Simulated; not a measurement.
# SrMn2P2 (P-3m1): band structure with PBEsol

Aim: the band structure of SrMn2P2 with PBEsol.

Program: an electronic-structure code. These are calculated values, not measurements. Logs are shortened: lines on timing, memory, paths and dates and some standing lists are left out, and cuts for length are marked.

**What was measured.**

“First-order transitions at the Neel temperatures of trigonal SrMn2P2 and CaMn2P2 single crystals containing corrugated-honeycomb Mn sublattices”, 2021, arxiv:2105.02394 reports, for a bulk crystal of SrMn2P2: band gap 0.124 ± 0.003 eV (from transport).

The results are compared with them further down.

**1. The structure**

Symmetry: P-3m1, No. 164, trigonal system. Conventional cell: a = 3.852 Å, b = 3.852 Å, c = 7.126 Å, α = 90.00°, β = 90.00°, γ = 120.00°. Sr (site symmetry -3m) has 6 P at 3.06 Å as nearest neighbours. Mn (site symmetry 3m) is surrounded by 4 P at 2.27 to 2.32 Å. P (site symmetry 3m) has 4 Mn at 2.27 to 2.32 Å as nearest neighbours.

The cell is a database's computed one.

**2. Band structure, PBEsol, collinear spin, ferromagnetic start**

File input.yaml:

```yaml
crystal:
  lattice:
    - [3.8517263772, 0.0, 0.0]
    - [-1.9258631886, 3.3356928911, 0.0]
    - [0.0, 0.0, 7.125747]
  atoms:
    - { symbol: Sr, position: [0.0, 0.0, 0.0] }
    - { symbol: Mn, position: [0.3333333333, 0.6666666667, 0.612226], spin: 4.0 }
    - { symbol: Mn, position: [0.6666666667, 0.3333333333, 0.387774], spin: 4.0 }
    - { symbol: P, position: [0.3333333333, 0.6666666667, 0.294059] }
    - { symbol: P, position: [0.6666666667, 0.3333333333, 0.705941] }
hamiltonian:
  xc: pbesol
  pseudopotentials: { kind: paw }
magnetization:
  spin_polarized: true
kpoints:
  mp_grid: { grid: [8, 8, 4] }
  band_path:
    path:
      - [[0.0, 0.0, 0.0], [0.5, 0.0, 0.0], [0.3333333333, 0.3333333333, 0.0], [0.0, 0.0, 0.0], [0.0, 0.0, 0.5], [0.5, 0.0, 0.5], [0.3333333333, 0.3333333333, 0.5], [0.0, 0.0, 0.5]]
      - [[0.5, 0.0, 0.5], [0.5, 0.0, 0.0]]
      - [[0.3333333333, 0.3333333333, 0.0], [0.3333333333, 0.3333333333, 0.5]]
    npoints: 14
scf:
  occupations: { method: fermi_dirac, width: 0.05 }
  n_extra_bands: 12
output:
  forces: true
  stress: true
  eigenvalues: true
  fatbands: true
  write_density: true
  write_potential: true
  elf: true
  volumetric_format: npy
```

Potentials or basis: built-in PAW.

Started as:

```console
> dft run input.yaml --threads 2 --pin off --max-ram 5632MiB --backend cpu --events-out ev --progress --plain --runs-dir out
```

Output:

```text
Warning: RAYON_NUM_THREADS=2 ignored (pool sized by the plan → 2); use --threads N
scf.n_extra_bands = 12 over 25 filled bands (N_el = 50.0): the run solves 37 bands
Engine: dft, x86_64-unknown-linux-gnu
Pseudopotentials: kind: paw
Pseudopotential: Sr, paw, valence charge 10, recommended cutoff 420 eV (normal), Sr.paw
Pseudopotential: Mn, paw, valence charge 15, recommended cutoff 420 eV (normal), Mn.paw
Pseudopotential: P, paw, valence charge 5, recommended cutoff 420 eV (normal), P.paw
Functional definition: PBEsol
  exchange = pbesol_x
  correlation = pbesol_c
Crystal: 5 atoms, lattice volume = 91.553 Å³
Basis set: ecut = 420 eV, 1811 PW (Γ), exchange–correlation on 54×54×96 points (8 copies of the dense FFT grid, shifted against one another)
Bands: 37, of which v1, the nominal top of the filled ones, is band 25 counted from 1 (24 counted from 0)
Symmetry: 12 space group operations
Space group: P-3m1 (ITA 164), of the structure as read, at distance tolerance 4.5e-5 Å
Magnetic group: BNS 164.85 (UNI 1315), of the structure as read, at distance tolerance 4.5e-5 Å
k-points: 35 of 256
Non-local potential: Sr, projectors of the file, l = 0: 3, l = 1: 2, l = 2: 2
Non-local potential: Mn, projectors of the file, l = 0: 3, l = 1: 2, l = 2: 3, l = 3: 1
Non-local potential: P, projectors of the file, l = 0: 2, l = 1: 2, l = 2: 2
PAW form: soft (Blöchl's): semilocal exchange-correlation on the pseudo side does not see the compensation charge
PAW frozen core: Sr, regenerated for the run's functional, and the local potential with it (the file was generated under x = pbe(κ = 0.804, μ = 0.2195149727645171), c = pbe(β = 0.06672455060314922))
PAW frozen core: Mn, regenerated for the run's functional, and the local potential with it (the file was generated under x = pbe(κ = 0.804, μ = 0.2195149727645171), c = pbe(β = 0.06672455060314922))
PAW frozen core: P, regenerated for the run's functional, and the local potential with it (the file was generated under x = pbe(κ = 0.804, μ = 0.2195149727645171), c = pbe(β = 0.06672455060314922))
PAW one-centre angular grid: Sr, 110 points (default); XC on 64 Gauss nodes
PAW one-centre angular grid: Mn, 590 points (default); XC on 64 Gauss nodes
PAW one-centre angular grid: P, 110 points (default); XC on 64 Gauss nodes
Initial density: superposition of atomic densities (chi_scale 0.1, normalization cell, long waves kept (reshape's long-wave potential 0.15 eV rms))
Starting moments: Σ|m| = 8 μB on 2 of 5 sites
Initial wavefunctions: pseudopotential atomic-orbital guess
Functional: x = pbesol(κ = 0.804, μ = 0.12345679012345678), c = pbesol(β = 0.046)
SCF iter   1: F=—  HF=-12715.492632 eV  |F-HF|=—  |Δ(HF+E_count)|=         —  Δρ=1.29e-1 (↑1.29e-1 ↓6.14e-2)  dr2=1.24e1  dr2_m=7.25e0  M=3.935 μB ∫|m|=4.536 μB  β_m=0.30  ethr=3.10e-3  ⟨swp⟩=9.4  Hψ=14433  notcnv=0  defer=8
Mixer restart at iter 1: flushing history
preconditioner: auto → Kerker (q_TF=auto, 2.467 Å⁻¹)  [metal: Δε(μ)=0.014 eV  Ē_g=9.912 eV  σ=0.050 eV  W_gap=0.07  n_scr=22 (ndim 8)  ℏωp=22.0 eV  f_vac=0.000  D(μ)=3.82/eV (n_scr^D=36)]
spin=Collinear: Kerker preconditioning applied to the charge; magnetization (m = ρ↑ − ρ↓) channel mixes plain (no charge-response kernel on spin).
SCF iter   2: F=—  HF=-12712.165313 eV  |F-HF|=—  |Δ(HF+E_count)|=    3.33e0  Δρ=5.02e-2 (↑5.02e-2 ↓4.81e-2)  dr2=2.96e0  dr2_m=1.86e0  M=4.518 μB ∫|m|=5.125 μB  β_m=0.41  ethr=3.10e-3  ⟨swp⟩=3.4  Hψ=5205  notcnv=0  defer=261
SCF iter   3: F=—  HF=-12712.439803 eV  |F-HF|=—  |Δ(HF+E_count)|=   2.74e-1  Δρ=3.07e-2 (↑2.44e-2 ↓3.07e-2)  dr2=6.54e-1  dr2_m=5.84e-1  M=4.374 μB ∫|m|=4.967 μB  β_m=0.61  ethr=3.10e-3  ⟨swp⟩=2.5  Hψ=3719  notcnv=0  defer=266
SCF iter   4: F=—  HF=-12713.065115 eV  |F-HF|=—  |Δ(HF+E_count)|=   6.25e-1  Δρ=7.90e-3 (↑4.39e-3 ↓7.90e-3)  dr2=2.86e-1  dr2_m=7.60e-3  M=4.099 μB ∫|m|=4.664 μB  β_m=0.81  ethr=1.31e-3  ⟨swp⟩=3.3  Hψ=4644  notcnv=0  defer=264
SCF iter   5: F=—  HF=-12713.001968 eV  |F-HF|=—  |Δ(HF+E_count)|=         —  Δρ=7.36e-3 (↑7.36e-3 ↓2.93e-3)  dr2=6.83e-2  dr2_m=4.75e-3  M=3.937 μB ∫|m|=4.465 μB  β_m=0.81  ethr=5.72e-4  ⟨swp⟩=3.0  Hψ=4236  notcnv=0  defer=284
Mixer restart at iter 5: flushing history
SCF iter   6: F=—  HF=-12713.036057 eV  |F-HF|=—  |Δ(HF+E_count)|=   3.41e-2  Δρ=7.68e-3 (↑7.68e-3 ↓1.43e-3)  dr2=3.69e-2  dr2_m=1.36e-2  M=4.078 μB ∫|m|=4.606 μB  β_m=0.62  ethr=1.37e-4  ⟨swp⟩=3.0  Hψ=5425  notcnv=0  defer=281
SCF iter   7: F=—  HF=-12713.017899 eV  |F-HF|=—  |Δ(HF+E_count)|=   1.82e-2  Δρ=1.25e-3 (↑5.61e-4 ↓1.25e-3)  dr2=3.25e-3  dr2_m=1.98e-4  M=4.015 μB ∫|m|=4.541 μB  β_m=0.81  ethr=7.39e-5  ⟨swp⟩=2.2  Hψ=4575  notcnv=0  defer=280
SCF iter   8: F=—  HF=-12713.019103 eV  |F-HF|=—  |Δ(HF+E_count)|=   1.20e-3  Δρ=1.24e-3 (↑1.24e-3 ↓2.56e-4)  dr2=9.11e-4  dr2_m=3.61e-4  M=4.047 μB ∫|m|=4.574 μB  β_m=0.91  ethr=6.50e-6  ⟨swp⟩=2.0  Hψ=4064  notcnv=0  defer=280
SCF iter   9: F=—  HF=-12713.019053 eV  |F-HF|=—  |Δ(HF+E_count)|=   4.93e-5  Δρ=4.89e-4 (↑4.89e-4 ↓9.21e-5)  dr2=1.98e-4  dr2_m=4.45e-5  M=4.042 μB ∫|m|=4.571 μB  β_m=0.95  ethr=1.82e-6  ⟨swp⟩=2.0  Hψ=3098  notcnv=0  defer=280
SCF iter  10: F=—  HF=-12713.019016 eV  |F-HF|=—  |Δ(HF+E_count)|=   3.72e-5  Δρ=3.30e-5 (↑3.30e-5 ↓2.08e-5)  dr2=4.36e-6  dr2_m=2.15e-7  M=4.039 μB ∫|m|=4.567 μB  β_m=0.98  ethr=3.95e-7  ⟨swp⟩=2.4  Hψ=3720  notcnv=0  defer=280
SCF iter  11: F=—  HF=-12713.019018 eV  |F-HF|=—  |Δ(HF+E_count)|=   1.85e-6  Δρ=1.66e-5 (↑1.66e-5 ↓6.54e-6)  dr2=7.88e-7  dr2_m=3.07e-8  M=4.038 μB ∫|m|=4.567 μB  β_m=0.96  ethr=8.73e-9  ⟨swp⟩=2.0  Hψ=3349  notcnv=0  defer=280
SCF iter  12: F=—  HF=-12713.019018 eV  |F-HF|=—  |Δ(HF+E_count)|=   6.82e-8  Δρ=4.73e-6 (↑4.73e-6 ↓2.00e-6)  dr2=5.66e-8  dr2_m=2.39e-9  M=4.039 μB ∫|m|=4.567 μB  β_m=0.98  ethr=1.58e-9  ⟨swp⟩=1.2  Hψ=2612  notcnv=0  defer=280
SCF iter  13: F=-12713.019018 eV  HF=-12713.019018 eV  |F-HF|=2.08e-9  |Δ(HF+E_count)|=   1.90e-9  Δρ=9.52e-7 (↑9.52e-7 ↓5.99e-7)  dr2=2.62e-9  dr2_m=5.41e-11  M=4.039 μB ∫|m|=4.567 μB  ethr=1.13e-10  ⟨swp⟩=16.5  Hψ=20533  notcnv=0
SCF 1 converged in 13 iterations: F = -12713.019018 eV  dr2 = 2.62e-9
NSCF: frozen V_eff on 129 k-points
SCF converged after 13 iterations
Magnetization: 4.0387 μB (27.0193 up, 22.9807 down)
Absolute magnetization: 4.5678 μB (∫|ρ↑−ρ↓|, with the PAW one-centre terms)
Spin contamination: 0.1429 ħ² per cell (⟨S²⟩ above its minimum at these occupations)
Per-site moments (μB) at R_I (Å): [(0.0007424907273301759, 1.2603832548045872), (1.9279338415884575, 0.9352107376214625), (1.9279338415884575, 0.9352107376214625), (-0.08159026610560184, 0.9352107376214625), (-0.08159026610560267, 0.9352107376214625)]
Free energy (F): -12713.019018 eV
Harris-Foulkes:  -12713.019018 eV  (|F-HF|=2.08e-9)
Internal energy: -12712.989080 eV  (E = F + TS)
E sigma→0 (E₀):  -12713.004049 eV
Entropy (-TS):   -0.029938 eV (-5.988 meV/atom)
Fermi energy:    10.788881 eV
--- Per-component energies (eV) ---
  E_band       = -614.512714
  E_kinetic    = 1003.788933
  E_local      = -6414.834931  (includes V_loc(G=0)·N_el)
  E_nonlocal   = 756.598058
  E_hartree    = 2635.323410
  E_xc         = -522.620602
  E_vxc        = -577.362376  (∫ρ·V_xc dr)
  E_paw        = -6293.916106  (= ΣΔE_a)
  E_vpaw       = -653.353378  (= ΣTr[D̂ρ^β])
  E_aug_tail   = -0.000015  (compensation charges beyond the density's cutoff)
  E_ewald      = -3877.893667
  E_core_change = 0.565840  (= ΣΔE_core)
  E_smearing   = -0.029938  (= −TS)
  E_closure    = 0.000000  (closes the sum)
  Σ components = -12713.019018   (vs F -12713.019018, Δ=0.00e0)
--- Forces (eV/Å), atoms counted from 1 ---
  atom   1  Sr     0.00000000     0.00000000     0.00000000
  atom   2  Mn    -0.00000000    -0.00000000    -0.18068629
  atom   3  Mn     0.00000000     0.00000000     0.18068629
  atom   4  P     -0.00000000     0.00000000     0.26823855
  atom   5  P      0.00000000     0.00000000    -0.26823855
  max |Σ_I F_I| component: 5.55e-17 eV/Å
--- Stress (GPa, compression-positive) ---
       -4.800303       0.000000       0.000000
        0.000000      -4.800303       0.000000
        0.000000       0.000000      -4.804036
  P = ⅓ Tr σ = -4.8015 GPa (-48.015 kbar)
--- Band table (eV; the first three rows and the last of 70) ---
  k-point 0 ↑: bands = ["-69.0089", "-68.9862", "-37.9819", "-37.9819", "-37.9213", "-37.9213", "-37.7797", "-37.7186", "-23.9876", "-6.2367", "-5.9166", "-5.9166", "-1.0184", "0.4299", "5.8676", "6.8771", "6.8771", "6.9933", "7.1622", "7.1622", "8.9378", "8.9378", "9.5097", "10.0269", "10.0269", "12.2112", "12.2154", "12.2154", "13.0853", "13.4578", "13.4578", "14.4022", "14.9089", "14.9089", "15.2643", "15.2643", "15.2926"]
  k-point 1 ↑: bands = ["-69.0089", "-68.9862", "-37.9819", "-37.9819", "-37.9213", "-37.9213", "-37.7796", "-37.7186", "-23.9876", "-6.2421", "-5.9166", "-5.9166", "-0.8765", "0.2376", "5.9548", "6.8461", "6.8461", "7.0624", "7.1949", "7.1949", "8.9714", "8.9714", "9.5118", "9.9921", "9.9921", "11.4539", "12.2906", "12.2906", "13.1229", "13.1229", "13.9478", "14.6960", "14.9682", "14.9682", "15.1359", "15.7390", "15.7390"]
  k-point 2 ↑: bands = ["-69.0089", "-68.9862", "-37.9819", "-37.9819", "-37.9213", "-37.9213", "-37.7796", "-37.7186", "-23.9876", "-6.2474", "-5.9166", "-5.9166", "-0.6644", "-0.0226", "6.0354", "6.8201", "6.8201", "7.1439", "7.2228", "7.2228", "9.0063", "9.0063", "9.5196", "9.9567", "9.9567", "11.0087", "12.4335", "12.4335", "12.7911", "12.7911", "14.4026", "14.8446", "14.9472", "14.9472", "15.4139", "16.5588", "16.5588"]
  k-point 34 ↓: bands = ["-66.8014", "-66.7980", "-35.8161", "-35.8107", "-35.7488", "-35.6886", "-35.6790", "-35.6591", "-23.9410", "-6.3426", "-6.1970", "-6.0634", "0.4831", "0.7119", "6.2853", "6.4003", "7.2543", "7.2796", "7.9744", "8.0544", "9.7120", "10.1190", "10.4898", "10.5731", "11.2021", "11.6822", "11.7880", "12.3336", "12.5839", "13.3636", "14.2188", "14.8367", "16.7307", "17.0191", "17.5315", "18.0041", "18.1913"]
```

Run time: 21 s. Hardware: 2 threads of Intel Xeon Platinum 8375C at 2.90GHz (Ice Lake), shared host; peak memory 0.8 GiB.

Results:

```yaml
Free_energy: -12713.0190 eV
Pressure: -4.8 GPa
Largest_force: 0.268 eV/Å
Band_gap_on_the_k_mesh: none (metal or under the smearing width)
Net_moment: 4.04 μB per cell
Absolute_moment: 4.57 μB per cell
Site_moments: Sr +0.00; Mn +1.93; P -0.08 μB
```

Forces in eV/Å, atoms in the order of the input:
```
Sr   0.000  0.000  0.000
Mn   0.000  0.000 -0.181
Mn   0.000  0.000  0.181
P    0.000  0.000  0.268
P    0.000  0.000 -0.268
```

Levels at the corners of the path, in eV from the Fermi level:
Spin up:
| point | band 24 | band 25 | band 26 | band 27 | band 28 | band 29 | band 30 | band 31 |
| --- | --- | --- | --- | --- | --- | --- | --- | --- |
| Γ | -0.76 | -0.76 | 1.42 | 1.43 | 1.43 | 2.30 | 2.67 | 2.67 |
| M | -1.32 | -0.92 | -0.82 | -0.75 | -0.68 | 0.10 | 1.49 | 3.01 |
| K | -1.47 | -1.41 | -0.88 | -0.88 | -0.08 | -0.08 | 1.40 | 4.33 |
| Γ | -0.76 | -0.76 | 1.42 | 1.43 | 1.43 | 2.30 | 2.67 | 2.67 |
| A | -0.83 | -0.83 | 0.22 | 1.64 | 1.64 | 2.00 | 2.00 | 3.61 |
| L | -1.58 | -0.93 | -0.92 | -0.85 | -0.47 | 0.92 | 1.91 | 2.01 |
| H | -1.53 | -1.49 | -0.89 | -0.89 | 0.18 | 0.18 | 1.08 | 3.38 |
| A | -0.83 | -0.83 | 0.22 | 1.64 | 1.64 | 2.00 | 2.00 | 3.61 |
| L | -1.58 | -0.93 | -0.92 | -0.85 | -0.47 | 0.92 | 1.91 | 2.01 |
| M | -1.32 | -0.92 | -0.82 | -0.75 | -0.68 | 0.10 | 1.49 | 3.01 |
| K | -1.47 | -1.41 | -0.88 | -0.88 | -0.08 | -0.08 | 1.40 | 4.33 |
| H | -1.53 | -1.49 | -0.89 | -0.89 | 0.18 | 0.18 | 1.08 | 3.38 |
Spin down:
| point | band 19 | band 20 | band 21 | band 22 | band 23 | band 24 | band 25 | band 26 | band 27 | band 28 |
| --- | --- | --- | --- | --- | --- | --- | --- | --- | --- | --- |
| Γ | -2.82 | -2.82 | -0.54 | -0.54 | 0.48 | 0.91 | 0.91 | 1.69 | 2.56 | 2.56 |
| M | -2.60 | -2.31 | -1.11 | -0.77 | -0.29 | 0.31 | 0.35 | 0.76 | 0.97 | 1.02 |
| K | -2.59 | -2.59 | -1.24 | -0.71 | -0.09 | -0.09 | 0.50 | 0.82 | 0.82 | 1.38 |
| Γ | -2.82 | -2.82 | -0.54 | -0.54 | 0.48 | 0.91 | 0.91 | 1.69 | 2.56 | 2.56 |
| A | -2.71 | -2.71 | -0.41 | -0.41 | 0.67 | 0.75 | 0.75 | 0.90 | 2.27 | 2.27 |
| L | -2.54 | -2.52 | -0.87 | -0.65 | -0.41 | -0.10 | 0.66 | 0.74 | 1.04 | 1.12 |
| H | -2.78 | -2.78 | -1.11 | -0.68 | -0.24 | -0.24 | 0.38 | 0.95 | 0.95 | 1.66 |
| A | -2.71 | -2.71 | -0.41 | -0.41 | 0.67 | 0.75 | 0.75 | 0.90 | 2.27 | 2.27 |
| L | -2.54 | -2.52 | -0.87 | -0.65 | -0.41 | -0.10 | 0.66 | 0.74 | 1.04 | 1.12 |
| M | -2.60 | -2.31 | -1.11 | -0.77 | -0.29 | 0.31 | 0.35 | 0.76 | 0.97 | 1.02 |
| K | -2.59 | -2.59 | -1.24 | -0.71 | -0.09 | -0.09 | 0.50 | 0.82 | 0.82 | 1.38 |
| H | -2.78 | -2.78 | -1.11 | -0.68 | -0.24 | -0.24 | 0.38 | 0.95 | 0.95 | 1.66 |

Caveat: only a ferromagnetic start was run, and an antiferromagnetic order may lie lower in energy; the PAW data sets come from PBE, with cores solved anew for the run's functional, which leaves a small shift of forces and pressure.

**3. How close it comes**

Step 2. Measured gap of SrMn2P2: 0.124 eV (from transport; “First-order transitions at the Neel temperatures of trigonal SrMn2P2 and CaMn2P2 single crystals containing corrugated-honeycomb Mn sublattices”, 2021, arxiv:2105.02394). This calculation gives 0.00 eV (-0.12 eV). Spin-orbit coupling on Sr is left out. The value is that of PBEsol on a finite k mesh, which can miss the band edges, without temperature or zero-point motion. Semilocal functionals fall short of measured gaps as a rule. The run's magnetic order (collinear spin, ferromagnetic start) needn't be the measured crystal's. The cell is a database's relaxed one, not the measured one, which moves gaps too.
